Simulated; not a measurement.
Crystal: ThTe.

```
Th Te
1.0
     3.83800    0.00000    0.00000
     0.00000    3.83800    0.00000
     0.00000    0.00000    3.83800
Th Te
1 1
Direct
  0.50000 0.50000 0.50000
  0.00000 0.00000 0.00000
```

Base run:

```yaml
Program: an electronic-structure code
Functional: RPBE
Potentials_or_basis: built-in PAW
Cutoff: "420 eV (not typed: the program's choice for these potentials)"
k_mesh: 7 × 7 × 7
Occupations: fermi-dirac, width 0.05 eV
Spin: no spin polarisation
```

Its results: band gap on the k mesh none (metal or under the smearing width); pressure 2.7 GPa.

Q: The run is repeated on the same cell with these changes: functional from RPBE to r2SCAN; cutoff from 420 eV (not typed: the program's choice for these potentials) to 500 eV (not typed: the program's choice for these potentials). What comes out?

A: Band gap on the k mesh none (metal or under the smearing width); pressure 1.9 GPa.

Caveats: spin-orbit coupling is left out, which moves the levels of the heavy elements; the PAW data sets come from PBE, with cores solved anew for the run's functional, which leaves a small shift of forces and pressure; the magnetic or orbital state may not be the lowest (some runs).

Wall-clock times with 2 atoms in the input: RPBE band structure, 1.8 s; r2SCAN band structure, 3.7 s. They ran on 2 threads of Arm Neoverse V2. This isn't a like-for-like benchmark. The hosts were shared with other jobs. The program was a development build.
